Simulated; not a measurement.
Runs of the program on CdCl2. Symmetry: R-3m, No. 166, trigonal system. Conventional cell: a = 3.850 Å, b = 3.850 Å, c = 17.460 Å, α = 90.00°, β = 90.00°, γ = 120.00°. Cd (site symmetry -3m) has 6 Cl at 2.66 Å as nearest neighbours. Around Cl (site symmetry 3m) lie 3 Cd at 2.66 Å.

```csv
screening (1/Å),gap on the mesh (eV),pressure (GPa),largest force (eV/Å)
0.3,4.57,0.4,0.25
0.2,4.83,0.3,0.27
0.15,(b),0.2,0.27
0.1,(a),0.2,0.27
```

Alike in all rows: task single point; level HSE06 form with a typed share of exact exchange; potentials or basis built-in PAW; no spin polarisation; cell as given; k mesh 4 × 4 × 4; cutoff (eV) 420; smearing fermi-dirac 0.05 eV; the mesh is coarse, so values aren't converged.

**Question.** Fill in the values left out.

**Answer.** (a) 5.16; (b) 4.98.

Caveats: all runs use coarse meshes; the cell's inner coordinates are idealised or old, which leaves forces on the atoms; the PAW data sets come from PBE, with cores solved anew for the run's functional, which leaves a small shift of forces and pressure; the thresholds are loose for stress.

A k mesh can miss the band edges, and the runs leave out spin-orbit coupling on Cd.

Cost: 4 timed runs behind this (inputs of 3 atoms) needed 14 to 15 s of wall time each, on 2 threads of Intel Xeon 6975P-C (Granite Rapids). Launch command: `dft run input.yaml --threads 2 --pin off --max-ram 5632MiB --backend cpu --events-out ev --progress --plain --runs-dir out`. The hosts were shared, so the times are rough. The program was a development build.
